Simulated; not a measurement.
# ZnCu: a sweep of the k mesh

How much do the results for ZnCu depend on the k mesh?

Program: an electronic-structure code. Level of theory: DFT r²SCAN, with the methods named in each step. These are calculated values, not measurements.

**1. Starting point**

Symmetry: Pm-3m, No. 221, cubic system. Conventional cell: a = 2.921 Å, b = 2.921 Å, c = 2.921 Å, α = 90.00°, β = 90.00°, γ = 90.00°. Zn (site symmetry m-3m) is surrounded by 8 Cu at 2.53 Å. Cu (site symmetry m-3m) has 8 Zn at 2.53 Å as nearest neighbours.

As a file:

```xyz
2
Lattice="2.9206 0.0000 0.0000 0.0000 2.9206 0.0000 0.0000 0.0000 2.9206" Properties=species:S:1:pos:R:3 pbc="T T T"
Zn    1.4603    1.4603    1.4603
Cu    0.0000    0.0000    0.0000
```

Structure from a Materials Project entry, not relaxed further.

Atoms are numbered in the order of the input: Zn1, Cu2.

**2. With k mesh [4, 4, 4]**

Input file input.yaml:

```yaml
crystal:
  lattice:
    - [2.92055392, 0.0, 0.0]
    - [0.0, 2.92055392, 0.0]
    - [0.0, 0.0, 2.92055392]
  atoms:
    - { symbol: Zn, position: [0.5, 0.5, 0.5] }
    - { symbol: Cu, position: [0.0, 0.0, 0.0] }
kpoints:
  mp_grid: { grid: [4, 4, 4] }
scf:
  occupations: { method: fermi_dirac, width: 0.05 }
hamiltonian:
  xc: r2scan
  pseudopotentials: { kind: all_electron, lapw: { basis_error: 0.001 } }
output:
  forces: true
  stress: true
  eigenvalues: true
```

Run with:

```bash
> dft run input.yaml --threads 1 --pin off --max-ram 2048MiB --backend cpu --events-out ev --progress --plain --runs-dir out
```

What it wrote, shortened:

```text
LAPW: plane waves up to 8.892 Å⁻¹, error target 1.0e-3 eV per atom; small_component_spin mean_spin; Cu in spheres of 1.266 Å, 19 of its electrons in bands, Dirac shells []; Zn in spheres of 1.263 Å, 20 of its electrons in bands, Dirac shells []
[...]
Pseudopotentials: kind: all_electron
Pseudopotential: Zn, LAPW, valence charge 20, Koelling and Harmon's equation, gaussian nucleus
Pseudopotential: Cu, LAPW, valence charge 19, Koelling and Harmon's equation, gaussian nucleus
Functional definition: r2SCAN
[...]
Crystal: 2 atoms, lattice volume = 24.911 Å³
Basis set: ecut = 301.26706139341934 eV, 305 PW (Γ), exchange–correlation at level 3
Bands: 24, of which v1, the nominal top of the filled ones, is band 20 counted from 1 (19 counted from 0)
Symmetry: 48 space group operations
Space group: Pm-3m (ITA 221), of the structure as read, at distance tolerance 2.9e-5 Å
k-points: 10 of 64
[...]
SCF iter   1: F=—  HF=-93923.813907 eV  |F-HF|=—  |Δ(HF+E_count)|=         —  Δρ=3.60e-2  dr2=2.40e-1  dr2_τ=2.71e0  ethr=6.12e-4  ⟨swp⟩=2.5  Hψ=1555  notcnv=0
[...]
the basis was enlarged: its passes take 678.5 KiB over the memory plan, 1 of 1 planned eigensolver slots
[...]
SCF iter  10: F=-93923.308454 eV  HF=-93923.308454 eV  |F-HF|=1.78e-9  |Δ(HF+E_count)|=   6.40e-8  Δρ=8.33e-7  dr2=2.27e-10  dr2_τ=1.91e-9  ethr=1.12e-10  ⟨swp⟩=2.1  Hψ=673  notcnv=0
[...]
SCF converged after 10 iterations
Free energy (F): -93923.308454 eV
[...]
E sigma→0 (E₀):  -93923.303182 eV
Entropy (-TS):   -0.010544 eV (-5.272 meV/atom)
Fermi energy:    16.848904 eV
[...]
--- Forces (eV/Å), atoms counted from 1 ---
  atom   1  Zn    -0.00000000     0.00000000     0.00000000
  atom   2  Cu    -0.00000000     0.00000000     0.00000000
[...]
--- Stress (GPa, compression-positive) ---
       -1.132519       0.000000       0.000000
        0.000000      -1.132519       0.000000
        0.000000       0.000000      -1.132519
  P = ⅓ Tr σ = -1.1325 GPa (-11.325 kbar)
--- Band table (eV; the first three rows and the last of 10) ---
  k-point 0: bands = ["-114.1492", "-100.4422", "-66.6734", "-66.6734", "-66.6734", "-56.2604", "-56.2604", "-56.2604", "5.4539", "8.2244", "8.2244", "9.0056", "9.0056", "9.0056", "12.7036", "12.7036", "13.6370", "13.6370", "13.6370", "23.1382", "23.1382", "23.1382", "28.0951", "28.0951"]
[...]
```

Run time: 9.6 s. Hardware: 1 thread of AMD EPYC 7R43 (Zen 3), shared host; peak memory 0.37 GiB.

Result: pressure -1.13 GPa; no gap.

**3. With k mesh [4, 4, 4], PAW files**

Edit input.yaml of step 2 so:

```diff
@@ -14,3 +14,3 @@
   xc: r2scan
-  pseudopotentials: { kind: all_electron, lapw: { basis_error: 0.001 } }
+  pseudopotentials: { kind: paw }
 output:
@@ -19 +19,2 @@
   eigenvalues: true
+  efg: { contact_densities: true }
```

Run with:

```bash
> dft run input.yaml --threads 1 --pin off --max-ram 2048MiB --backend cpu --events-out ev --progress --plain --runs-dir out
```

What it wrote, shortened:

```text
[...]
Pseudopotentials: kind: paw
Pseudopotential: Zn, paw, valence charge 12, recommended cutoff 500 eV (meta_gga)
Pseudopotential: Cu, paw, valence charge 19, recommended cutoff 500 eV (meta_gga)
[... 1 set-up line as earlier in the session ...]
[...]
Crystal: 2 atoms, lattice volume = 24.911 Å³
Basis set: ecut = 500 eV, 619 PW (Γ), exchange–correlation on 96×96×96 points (64 copies of the dense FFT grid, shifted against one another)
Bands: 20, of which v1, the nominal top of the filled ones, is band 16 counted from 1 (15 counted from 0)
[... 2 set-up lines as earlier in the session ...]
k-points: 10 of 64
[...]
SCF iter   1: F=—  HF=-9957.227840 eV  |F-HF|=—  |Δ(HF+E_count)|=         —  Δρ=3.59e-2  dr2=1.77e-1  dr2_τ=2.09e-3  ethr=1.77e-3  ⟨swp⟩=6.1  Hψ=893  notcnv=0
[...]
  atom   2  Cu    -0.00000000     0.00000000     0.00000000
[...]
--- Stress (GPa, compression-positive) ---
       -1.080130       0.000000       0.000000
        0.000000      -1.080130       0.000000
        0.000000       0.000000      -1.080130
  P = ⅓ Tr σ = -1.0801 GPa (-10.801 kbar)
--- PAW observables at the nuclei: V_zz in 10²¹ V/m², potentials from the cell's mean, atoms counted from 1 ---
  atom   1  Zn V_zz =    -0.000000   η = 0.0000   by run symmetry: forbidden
            electrostatic potential = -3949.972576 V   contact ρ = 166458.408677 e/Å³
  atom   2  Cu V_zz =    -0.000000   η = 0.0000   by run symmetry: forbidden
            electrostatic potential = -3761.913791 V   contact ρ = 147419.800262 e/Å³
--- Band table (eV; the first three rows and the last of 10) ---
  k-point 0: bands = ["-102.0894", "-57.9094", "-57.9094", "-57.9094", "3.7980", "6.5562", "6.5562", "7.3340", "7.3340", "7.3340", "11.0446", "11.0446", "11.9777", "11.9777", "11.9777", "21.4739", "21.4739", "21.4739", "26.4493", "26.4493"]
[...]
```

It took 7.6 s on 1 thread of AMD EPYC 7R43 (Zen 3), shared host; peak memory 0.45 GiB.

This run gives: pressure -1.08 GPa; no gap.

**4. With k mesh [6, 6, 6]**

Edit input.yaml of step 3 so:

```diff
@@ -9,3 +9,3 @@
 kpoints:
-  mp_grid: { grid: [4, 4, 4] }
+  mp_grid: { grid: [6, 6, 6] }
 scf:
@@ -14,3 +14,3 @@
   xc: r2scan
-  pseudopotentials: { kind: paw }
+  pseudopotentials: { kind: all_electron, lapw: { basis_error: 0.001 } }
 output:
@@ -19,2 +19 @@
   eigenvalues: true
-  efg: { contact_densities: true }
```

Run with:

```bash
> dft run input.yaml --threads 1 --pin off --max-ram 2048MiB --backend cpu --events-out ev --progress --plain --runs-dir out
```

What it wrote, shortened:

```text
LAPW: plane waves up to 8.892 Å⁻¹, error target 1.0e-3 eV per atom; small_component_spin mean_spin; Cu in spheres of 1.266 Å, 19 of its electrons in bands, Dirac shells []; Zn in spheres of 1.263 Å, 20 of its electrons in bands, Dirac shells []
[...]
[... 4 set-up lines as earlier in the session ...]
[...]
Crystal: 2 atoms, lattice volume = 24.911 Å³
Basis set: ecut = 301.26706139341934 eV, 305 PW (Γ), exchange–correlation at level 3
Bands: 24, of which v1, the nominal top of the filled ones, is band 20 counted from 1 (19 counted from 0)
[... 2 set-up lines as earlier in the session ...]
k-points: 20 of 216
[...]
the basis was enlarged: its passes take 986.8 KiB over the memory plan, 1 of 1 planned eigensolver slots
[...]
SCF iter  10: F=-93923.153144 eV  HF=-93923.153144 eV  |F-HF|=4.70e-9  |Δ(HF+E_count)|=   9.34e-8  Δρ=1.41e-6  dr2=6.61e-10  dr2_τ=3.83e-9  ethr=1.80e-10  ⟨swp⟩=2.0  Hψ=1351  notcnv=0
[...]
SCF converged after 10 iterations
Free energy (F): -93923.153144 eV
[...]
E sigma→0 (E₀):  -93923.147768 eV
Entropy (-TS):   -0.010751 eV (-5.376 meV/atom)
Fermi energy:    16.404813 eV
[...]
--- Forces (eV/Å), atoms counted from 1 ---
  atom   1  Zn    -0.00000000     0.00000000     0.00000000
  atom   2  Cu    -0.00000000     0.00000000    -0.00000000
[...]
--- Stress (GPa, compression-positive) ---
        0.190231      -0.000000       0.000000
       -0.000000       0.190231       0.000000
        0.000000       0.000000       0.190231
  P = ⅓ Tr σ = 0.1902 GPa (1.902 kbar)
--- Band table (eV; the first three rows and the last of 20) ---
[... band rows left out ...]
[...]
```

It took 17 s on 1 thread of AMD EPYC 7R43 (Zen 3), shared host; peak memory 0.39 GiB.

Read from it: pressure 0.19 GPa; no gap.

**5. With k mesh [6, 6, 6], PAW files**

Edit input.yaml of step 4 so:

```diff
@@ -14,3 +14,3 @@
   xc: r2scan
-  pseudopotentials: { kind: all_electron, lapw: { basis_error: 0.001 } }
+  pseudopotentials: { kind: paw }
 output:
@@ -19 +19,2 @@
   eigenvalues: true
+  efg: { contact_densities: true }
```

Run with:

```bash
> dft run input.yaml --threads 1 --pin off --max-ram 2048MiB --backend cpu --events-out ev --progress --plain --runs-dir out
```

What it wrote, shortened:

```text
[...]
[... 4 set-up lines as earlier in the session ...]
[...]
Crystal: 2 atoms, lattice volume = 24.911 Å³
Basis set: ecut = 500 eV, 619 PW (Γ), exchange–correlation on 96×96×96 points (64 copies of the dense FFT grid, shifted against one another)
Bands: 20, of which v1, the nominal top of the filled ones, is band 16 counted from 1 (15 counted from 0)
[... 2 set-up lines as earlier in the session ...]
k-points: 20 of 216
[...]
SCF iter   1: F=—  HF=-9957.066216 eV  |F-HF|=—  |Δ(HF+E_count)|=         —  Δρ=3.20e-2  dr2=1.40e-1  dr2_τ=2.15e-3  ethr=1.77e-3  ⟨swp⟩=5.8  Hψ=1759  notcnv=0
[...]
  atom   1  Zn     0.00000000     0.00000000     0.00000000
  atom   2  Cu    -0.00000000     0.00000000     0.00000000
[...]
--- Stress (GPa, compression-positive) ---
        0.250443       0.000000       0.000000
        0.000000       0.250443       0.000000
       -0.000000       0.000000       0.250443
  P = ⅓ Tr σ = 0.2504 GPa (2.504 kbar)
--- PAW observables at the nuclei: V_zz in 10²¹ V/m², potentials from the cell's mean, atoms counted from 1 ---
  atom   1  Zn V_zz =    -0.000000   η = 0.0000   by run symmetry: forbidden
            electrostatic potential = -3949.992210 V   contact ρ = 166460.209019 e/Å³
  atom   2  Cu V_zz =    -0.000000   η = 0.0000   by run symmetry: forbidden
            electrostatic potential = -3761.842761 V   contact ρ = 147422.151441 e/Å³
--- Band table (eV; the first three rows and the last of 20) ---
  k-point 0: bands = ["-102.1726", "-57.9897", "-57.9897", "-57.9897", "3.7988", "6.5740", "6.5740", "7.3524", "7.3524", "7.3524", "10.9858", "10.9858", "11.9114", "11.9114", "11.9114", "21.4556", "21.4556", "21.4556", "26.4580", "26.4580"]
[...]
```

It took 7.5 s on 1 thread of AMD EPYC 7R43 (Zen 3), shared host; peak memory 0.45 GiB.

In short: pressure 0.25 GPa; no gap.

**6. With k mesh [9, 9, 9]**

Edit input.yaml of step 5 so:

```diff
@@ -9,3 +9,3 @@
 kpoints:
-  mp_grid: { grid: [6, 6, 6] }
+  mp_grid: { grid: [9, 9, 9] }
 scf:
@@ -14,3 +14,3 @@
   xc: r2scan
-  pseudopotentials: { kind: paw }
+  pseudopotentials: { kind: all_electron, lapw: { basis_error: 0.001 } }
 output:
@@ -19,2 +19 @@
   eigenvalues: true
-  efg: { contact_densities: true }
```

Run with:

```bash
> dft run input.yaml --threads 1 --pin off --max-ram 2048MiB --backend cpu --events-out ev --progress --plain --runs-dir out
```

What it wrote, shortened:

```text
LAPW: plane waves up to 8.892 Å⁻¹, error target 1.0e-3 eV per atom; small_component_spin mean_spin; Cu in spheres of 1.266 Å, 19 of its electrons in bands, Dirac shells []; Zn in spheres of 1.263 Å, 20 of its electrons in bands, Dirac shells []
[...]
[... 4 set-up lines as earlier in the session ...]
[...]
Crystal: 2 atoms, lattice volume = 24.911 Å³
Basis set: ecut = 301.26706139341934 eV, 305 PW (Γ), exchange–correlation at level 3
Bands: 24, of which v1, the nominal top of the filled ones, is band 20 counted from 1 (19 counted from 0)
[... 2 set-up lines as earlier in the session ...]
k-points: 35 of 729
[...]
the basis was enlarged: its passes take 1.1 MiB over the memory plan, 1 of 1 planned eigensolver slots
[...]
SCF iter  10: F=-93923.224338 eV  HF=-93923.224338 eV  |F-HF|=2.56e-9  |Δ(HF+E_count)|=   3.38e-8  Δρ=1.02e-6  dr2=3.44e-10  dr2_τ=2.69e-9  ethr=7.65e-11  ⟨swp⟩=2.1  Hψ=2368  notcnv=0
[...]
SCF converged after 10 iterations
Free energy (F): -93923.224338 eV
[...]
E sigma→0 (E₀):  -93923.222291 eV
Entropy (-TS):   -0.004096 eV (-2.048 meV/atom)
Fermi energy:    16.497094 eV
[...]
--- Forces (eV/Å), atoms counted from 1 ---
  atom   1  Zn    -0.00000000    -0.00000000    -0.00000000
  atom   2  Cu    -0.00000000     0.00000000     0.00000000
[...]
--- Stress (GPa, compression-positive) ---
       -0.044104       0.000000      -0.000000
        0.000000      -0.044104       0.000000
       -0.000000       0.000000      -0.044104
  P = ⅓ Tr σ = -0.0441 GPa (-0.441 kbar)
--- Band table (eV; the first three rows and the last of 35) ---
[... band rows left out ...]
[...]
```

Wall time 23 s (1 thread of AMD EPYC 7R43 (Zen 3), shared host); peak memory 0.42 GiB.

Read from it: pressure -0.04 GPa; no gap.

**7. With k mesh [9, 9, 9], PAW files**

Edit input.yaml of step 6 so:

```diff
@@ -14,3 +14,3 @@
   xc: r2scan
-  pseudopotentials: { kind: all_electron, lapw: { basis_error: 0.001 } }
+  pseudopotentials: { kind: paw }
 output:
@@ -19 +19,2 @@
   eigenvalues: true
+  efg: { contact_densities: true }
```

Run with:

```bash
> dft run input.yaml --threads 1 --pin off --max-ram 2048MiB --backend cpu --events-out ev --progress --plain --runs-dir out
```

What it wrote, shortened:

```text
[...]
[... 4 set-up lines as earlier in the session ...]
[...]
Crystal: 2 atoms, lattice volume = 24.911 Å³
Basis set: ecut = 500 eV, 619 PW (Γ), exchange–correlation on 96×96×96 points (64 copies of the dense FFT grid, shifted against one another)
Bands: 20, of which v1, the nominal top of the filled ones, is band 16 counted from 1 (15 counted from 0)
[... 2 set-up lines as earlier in the session ...]
k-points: 35 of 729
[...]
SCF iter   1: F=—  HF=-9957.139872 eV  |F-HF|=—  |Δ(HF+E_count)|=         —  Δρ=3.32e-2  dr2=1.52e-1  dr2_τ=2.16e-3  ethr=1.77e-3  ⟨swp⟩=5.5  Hψ=3058  notcnv=0
[...]
  atom   1  Zn     0.00000000    -0.00000000     0.00000000
  atom   2  Cu    -0.00000000     0.00000000     0.00000000
[...]
--- Stress (GPa, compression-positive) ---
        0.009481       0.000000      -0.000000
        0.000000       0.009481       0.000000
        0.000000       0.000000       0.009481
  P = ⅓ Tr σ = 0.0095 GPa (0.095 kbar)
--- PAW observables at the nuclei: V_zz in 10²¹ V/m², potentials from the cell's mean, atoms counted from 1 ---
  atom   1  Zn V_zz =    +0.000000   η = 0.0000   by run symmetry: forbidden
            electrostatic potential = -3949.981161 V   contact ρ = 166460.412107 e/Å³
  atom   2  Cu V_zz =    +0.000000   η = 0.0000   by run symmetry: forbidden
            electrostatic potential = -3761.875358 V   contact ρ = 147421.938471 e/Å³
--- Band table (eV; the first three rows and the last of 35) ---
  k-point 0: bands = ["-102.1370", "-57.9553", "-57.9553", "-57.9553", "3.7995", "6.5674", "6.5674", "7.3449", "7.3449", "7.3449", "11.0095", "11.0095", "11.9413", "11.9413", "11.9413", "21.4547", "21.4547", "21.4547", "26.4631", "26.4631"]
[...]
```

Wall time 10 s (1 thread of AMD EPYC 7R43 (Zen 3), shared host); peak memory 0.47 GiB.

Result: pressure 0.01 GPa; no gap.

**8. With k mesh [17, 17, 17]**

Edit input.yaml of step 7 so:

```diff
@@ -9,3 +9,3 @@
 kpoints:
-  mp_grid: { grid: [9, 9, 9] }
+  mp_grid: { grid: [17, 17, 17] }
 scf:
@@ -14,3 +14,3 @@
   xc: r2scan
-  pseudopotentials: { kind: paw }
+  pseudopotentials: { kind: all_electron, lapw: { basis_error: 0.001 } }
 output:
@@ -19,2 +19 @@
   eigenvalues: true
-  efg: { contact_densities: true }
```

Run with:

```bash
> dft run input.yaml --threads 1 --pin off --max-ram 2048MiB --backend cpu --events-out ev --progress --plain --runs-dir out
```

What it wrote, shortened:

```text
LAPW: plane waves up to 8.892 Å⁻¹, error target 1.0e-3 eV per atom; small_component_spin mean_spin; Cu in spheres of 1.266 Å, 19 of its electrons in bands, Dirac shells []; Zn in spheres of 1.263 Å, 20 of its electrons in bands, Dirac shells []
[...]
[... 4 set-up lines as earlier in the session ...]
[...]
Crystal: 2 atoms, lattice volume = 24.911 Å³
Basis set: ecut = 301.26706139341934 eV, 305 PW (Γ), exchange–correlation at level 3
Bands: 24, of which v1, the nominal top of the filled ones, is band 20 counted from 1 (19 counted from 0)
[... 2 set-up lines as earlier in the session ...]
k-points: 165 of 4913
[...]
the basis was enlarged: its passes take 986.8 KiB over the memory plan, 1 of 1 planned eigensolver slots
[...]
SCF iter  10: F=-93923.240051 eV  HF=-93923.240051 eV  |F-HF|=3.07e-9  |Δ(HF+E_count)|=   5.96e-8  Δρ=1.13e-6  dr2=4.28e-10  dr2_τ=3.26e-9  ethr=1.23e-10  ⟨swp⟩=2.0  Hψ=11136  notcnv=0
[...]
SCF converged after 10 iterations
Free energy (F): -93923.240051 eV
[...]
E sigma→0 (E₀):  -93923.237748 eV
Entropy (-TS):   -0.004606 eV (-2.303 meV/atom)
Fermi energy:    16.435398 eV
[...]
--- Forces (eV/Å), atoms counted from 1 ---
  atom   1  Zn    -0.00000000     0.00000000    -0.00000000
  atom   2  Cu    -0.00000000     0.00000000    -0.00000000
[...]
--- Stress (GPa, compression-positive) ---
       -0.306032       0.000000       0.000000
        0.000000      -0.306032       0.000000
        0.000000       0.000000      -0.306032
  P = ⅓ Tr σ = -0.3060 GPa (-3.060 kbar)
--- Band table (eV; the first three rows and the last of 165) ---
[... band rows left out ...]
[...]
```

Run time: 60 s. Hardware: 1 thread of AMD EPYC 7R43 (Zen 3), shared host; peak memory 0.69 GiB.

Read from it: pressure -0.31 GPa; no gap.

**9. With k mesh [17, 17, 17], PAW files**

Edit input.yaml of step 8 so:

```diff
@@ -14,3 +14,3 @@
   xc: r2scan
-  pseudopotentials: { kind: all_electron, lapw: { basis_error: 0.001 } }
+  pseudopotentials: { kind: paw }
 output:
@@ -19 +19,6 @@
   eigenvalues: true
+  efg: { contact_densities: true }
+  write_density: true
+  write_potential: true
+  elf: true
+  volumetric_format: npy
```

Run with:

```bash
> dft run input.yaml --threads 1 --pin off --max-ram 2048MiB --backend cpu --events-out ev --progress --plain --runs-dir out
```

What it wrote, shortened:

```text
[...]
[... 4 set-up lines as earlier in the session ...]
[...]
Crystal: 2 atoms, lattice volume = 24.911 Å³
Basis set: ecut = 500 eV, 619 PW (Γ), exchange–correlation on 96×96×96 points (64 copies of the dense FFT grid, shifted against one another)
Bands: 20, of which v1, the nominal top of the filled ones, is band 16 counted from 1 (15 counted from 0)
[... 2 set-up lines as earlier in the session ...]
k-points: 165 of 4913
[...]
SCF iter   1: F=—  HF=-9957.155477 eV  |F-HF|=—  |Δ(HF+E_count)|=         —  Δρ=3.33e-2  dr2=1.52e-1  dr2_τ=2.15e-3  ethr=1.77e-3  ⟨swp⟩=5.5  Hψ=14427  notcnv=0
[...]
  atom   2  Cu    -0.00000000     0.00000000     0.00000000
[...]
--- Stress (GPa, compression-positive) ---
       -0.250306      -0.000000       0.000000
       -0.000000      -0.250306       0.000000
        0.000000       0.000000      -0.250306
  P = ⅓ Tr σ = -0.2503 GPa (-2.503 kbar)
--- PAW observables at the nuclei: V_zz in 10²¹ V/m², potentials from the cell's mean, atoms counted from 1 ---
  atom   1  Zn V_zz =    +0.000000   η = 0.0000   by run symmetry: forbidden
            electrostatic potential = -3949.980010 V   contact ρ = 166459.984870 e/Å³
  atom   2  Cu V_zz =    -0.000000   η = 0.0000   by run symmetry: forbidden
            electrostatic potential = -3761.872374 V   contact ρ = 147421.523641 e/Å³
--- Band table (eV; the first three rows and the last of 165) ---
  k-point 0: bands = ["-102.1378", "-57.9562", "-57.9562", "-57.9562", "3.7985", "6.5662", "6.5662", "7.3439", "7.3439", "7.3439", "11.0090", "11.0090", "11.9401", "11.9401", "11.9401", "21.4577", "21.4577", "21.4577", "26.4590", "26.4590"]
[...]
```

Wall time 22 s (1 thread of AMD EPYC 7R43 (Zen 3), shared host); peak memory 0.53 GiB.

Result: pressure -0.25 GPa; no gap.

**10. All runs together**

| k mesh | energy from the last row of the method (meV/atom) | pressure (GPa) | SCF cycles, all passes | time |
| --- | --- | --- | --- | --- |
| 4×4×4, LAPW | -32.72 | -1.13 | 10 | 9.6 s |
| 4×4×4, PAW | -32.67 | -1.08 | 8 | 7.6 s |
| 6×6×6, LAPW | 44.99 | 0.19 | 10 | 17 s |
| 6×6×6, PAW | 44.99 | 0.25 | 8 | 7.5 s |
| 9×9×9, LAPW | 7.73 | -0.04 | 10 | 23 s |
| 9×9×9, PAW | 7.69 | 0.01 | 7 | 10 s |
| 17×17×17, LAPW | 0.00 | -0.31 | 10 | 60 s |
| 17×17×17, PAW | 0.00 | -0.25 | 8 | 22 s |

Energies are those extrapolated to zero smearing.

**11. Outcome**

```
                              quantity                       value
energy error of the loosest run (LAPW)              -32.7 meV/atom
                within 1 meV/atom from  no run before the tightest
    pressure, lowest to highest (LAPW)           -1.13 to 0.19 GPa
```

**Reading.** The loosest usable run is off by 32.7 meV/atom from the tightest; even the run before the tightest is more than 1 meV/atom away, so the sweep hasn't shown convergence. Without a gap the Fermi surface must be resolved, so the energy converges slowly and unevenly with the mesh. The pressure spans 1.32 GPa (LAPW). The tightest run took 60 s against 9.6 s for the loosest.
